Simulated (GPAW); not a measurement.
# MoSe2 in GPAW: settings compared, part 2 of 2

GPAW 26.7.0.

### Step 5. Dielectric tensor, PBEsol

run.py

```python
import numpy as np
from ase import Atoms
from ase.dft.bandgap import bandgap
from ase.io import write
from gpaw import GPAW, PW, setup_paths
from gpaw.response.df import DielectricFunction

setup_paths.insert(0, '.')

atoms = Atoms(['Mo', 'Mo', 'Mo', 'Mo', 'Se', 'Se', 'Se', 'Se', 'Se', 'Se', 'Se', 'Se'],
              cell=[[3.3211509288, 0.0, 0.0],
                    [-1.6605754644, 2.8762010742, 0.0],
                    [0.0, 0.0, 36.0444960177]],
              scaled_positions=[[0.3333333333, 0.6666666667, 0.09443561],
                                [0.3333333333, 0.6666666667, 0.71745769],
                                [0.6666666667, 0.3333333333, 0.28254231],
                                [0.6666666667, 0.3333333333, 0.90556439],
                                [0.6666666667, 0.3333333333, 0.04853547],
                                [0.6666666667, 0.3333333333, 0.67161691],
                                [0.3333333333, 0.6666666667, 0.2366364],
                                [0.3333333333, 0.6666666667, 0.85966561],
                                [0.6666666667, 0.3333333333, 0.14033439],
                                [0.6666666667, 0.3333333333, 0.7633636],
                                [0.3333333333, 0.6666666667, 0.32838309],
                                [0.3333333333, 0.6666666667, 0.95146453]],
              pbc=True)

calc = GPAW(mode=PW(400),
            xc='PBEsol',
            kpts={'size': (6, 6, 1), 'gamma': True},
            occupations={'name': 'fermi-dirac', 'width': 0.001},
            nbands=87,
            convergence={'density': 1e-06},
            maxiter=150,
            txt='gpaw.txt')
atoms.calc = calc
energy = atoms.get_potential_energy()
calc.write('gs.gpw')
write('result.traj', atoms)
print(f'Energy: {energy:.6f} eV')
print('Fermi level:', round(calc.get_fermi_level(), 4), 'eV')
print(f'Gap: {bandgap(calc)[0]:.4f} eV, direct: {bandgap(calc, direct=True)[0]:.4f} eV')

for size in [(4, 4, 2)]:
    name = 'x'.join(str(n) for n in size)
    dense = calc.fixed_density(kpts={'size': size, 'gamma': True},
                               nbands=154, convergence={'bands': 148, 'eigenstates': 1e-7},
                               update_fermi_level=True, txt=f'dense-{name}.txt')
    dense.write(f'{name}.gpw', mode='all')
    df = DielectricFunction(f'{name}.gpw', frequencies=np.array([0.0]), hilbert=False, eta=0.001,
                            ecut=80, nbands=148, intraband=False, txt=f'df-{name}.txt')
    for xc in ['RPA']:
        for direction in ['x', 'y', 'z', [0, 1, 1], [1, 0, 1], [1, 1, 0]]:
            e0, e = df.get_macroscopic_dielectric_constant(xc=xc, direction=direction)
            print(f'{name} {xc} {direction}: {e0:.4f} without, {e:.4f} with local fields')
```

Potentials or basis: PAW data sets generated in the run's folder for this functional, pw.

Run with:

```bash
gpaw-setup -f PBEsol Mo Se
OMP_NUM_THREADS=1 python run.py
```

gpaw.txt:

```text
__  _  _
 | _ |_)|_||  |
 |__||  | ||/\| - 26.7.0

Input parameters:
  mode=PW(ecut=400.0),
  convergence={'density': 1e-06},
  kpts=MonkhorstPack(size=(6, 6, 1), gamma=True),
  maxiter=150,
  nbands=87,
  occupations=Occupations(name='fermi-dirac', width=0.001),
  xc=XC(name='PBEsol')

Diagonalizing LCAO Hamiltonian
Converting LCAO to pw mode

        Se

           Mo

        Se
[... 13 lines left out ...]
        Mo

           Se

Atoms  # Å, Bohr magnetons
|    | symbol |         x |        y |         z |    initial magnetic moments |
|----|--------|-----------|----------|-----------|-----------------------------|
|  0 |     Mo | -0.000000 | 1.917467 |  3.403884 | ( 0.0000,  0.0000,  0.0000) |
|  1 |     Mo | -0.000000 | 1.917467 | 25.860401 | ( 0.0000,  0.0000,  0.0000) |
|  2 |     Mo |  1.660575 | 0.958734 | 10.184095 | ( 0.0000,  0.0000,  0.0000) |
[... 169 lines left out ...]
|iter:   7| |  -87.433000 | -2.84 | -2.11 |
|iter:   8| |  -87.421824c| -3.26 | -2.32 |
|iter:   9| |  -87.417289c| -4.22 | -2.75 |
|iter:  10| |  -87.417272c| -5.50 | -3.22 |
|iter:  11| |  -87.417277c| -5.90 | -3.58 |
|iter:  12| |  -87.417277c| -6.90 | -4.35 |
|iter:  13| |  -87.417278c| -7.55c| -4.90 |
|iter:  14| |  -87.417278c| -7.93c| -5.41 |
|iter:  15| |  -87.417278c| -8.17c| -5.54 |
|iter:  16| |  -87.417278c| -8.43c| -6.02c|

Converged in 16 steps
Energy contributions relative to reference atoms: (reference = -968765.497777)

Energy contributions:
  Kinetic:          -0.519390
  Coulomb:         -21.618475
  Zero:             -1.633225
  External:          0.000000
  Xc:              -63.646187
  Entropy:          -0.000000
  Spinorbit:         0.000000
  ----------------------------
  Free energy:     -87.417278
  Extrapolated:    -87.417278

dipole moment: (0.000050, 0.000087, 0.001086)  # |e|*Ang

Fermi level: 4.954
Eigenvalues  # (at kpt = [0.000, 0.000, 0.000])
| band index |      eig [eV] | occ [0-2] |
|------------|---------------|-----------|
|          0 |       -56.920 |     2.000 |
|        ... |               |           |
|         44 |         2.680 |     2.000 |
|         45 |         2.685 |     2.000 |
|         46 |         2.685 |     2.000 |
|         47 |         2.827 |     2.000 |
|         48 |         3.426 |     2.000 |
|         49 |         3.742 |     2.000 |
[... 8 lines left out ...]
|         58 |         6.713 |     0.000 |
|         59 |         6.713 |     0.000 |
|        ... |               |           |
|         86 |        14.654 |     0.000 |

Gap: 1.134 eV
Transition (v -> c):
  (s=0, k=0, n=51, [0.00, 0.00, 0.00]) -> (s=0, k=2, n=52, [0.33, -0.17, 0.00])
Direct/indirect transitions are different
Direct gap: 1.370 eV
Transition at: (s=0, k=4, n=51, [0.33, 0.33, 0.00])
# Writing to gs.gpw (mode='')
```

df-4x4x2.txt:

```text
FrequencyGridDescriptor(from 0.000 to 0.000 eV, 1 points)
FrequencyGridDescriptor(from 0.000 to 0.000 eV, 1 points)

Calculating chi0 body with:
    Ground state adapter containing:
    Number of spins: 1
    Number of kpoints: 32
    Number of irreducible kpoints: 8
    Number of completely occupied states: 52
    Number of partially occupied states: 52

    Linear response parametrization:
    q_c: [0.0, 0.0, 0.0]
    Number of frequency points: 1
    Planewave cutoff: 80.0
    Number of bands: 148
    Number of planewaves: 599
    Broadening (eta): 0.001

Integrating chi0 body.

Symmetries of q_c:
    Direct symmetries (Uq -> q): 12
    Indirect symmetries (TUq -> q): 0
In total 12 allowed symmetries.

Integral kind: response function

Calculating chi0 optical extensions with:
    Ground state adapter containing:
    Number of spins: 1
    Number of kpoints: 32
    Number of irreducible kpoints: 8
    Number of completely occupied states: 52
    Number of partially occupied states: 52

    Linear response parametrization:
    Number of frequency points: 1
    Planewave cutoff: 80.0
    Number of bands: 148
    Number of planewaves: 599
    Broadening (eta): 0.001
Integrating chi0 head and wings.

Symmetries of q_c:
    Direct symmetries (Uq -> q): 12
    Indirect symmetries (TUq -> q): 0
In total 12 allowed symmetries.

Integral kind: response function wings

Finished calculating chi0
```

What came out:

* Free energy: -87.4173 eV
* Band gap on the k mesh: 1.13 eV, indirect (least direct gap 1.37 eV)
* Electronic dielectric tensor (diagonal): 9.22, 9.22, 2.52

Electronic dielectric tensor:
```
9.22 0.00 0.00
0.00 9.22 0.00
0.00 0.00 2.52
```

Caveat: the k mesh is coarse (spacing up to 0.55 Å⁻¹), so the values aren't converged; the long-wavelength limit can be off by several per cent where d states take part. PBEsol gaps usually lie below the measured ones, often by a third to a half.

### Step 6. Summary

```tsv
level	potentials or basis	gap on the mesh (eV)
PBE	GPAW PAW data sets (gpaw-data 1.2.1), pw	1.16
RPBE	the program's PAW data sets (release 1.2.1) made for this functional, pw	1.18
LDA	the program's PAW data sets (release 1.2.1) made for this functional, pw	1.11
PBEsol	PAW data sets generated in the run's folder for this functional, pw	1.13
```

Alike in all rows: task dielectric tensor; no spin polarisation; cell as given; k mesh 6 × 6 × 1; cutoff (eV) 400; smearing fermi-dirac 0.001 eV; the mesh is coarse, so values aren't converged.

Caveats: all runs use coarse meshes; the long-wavelength limit can be off by several per cent where d states take part.

Absolute energies hang on the potentials; compare differences alone.
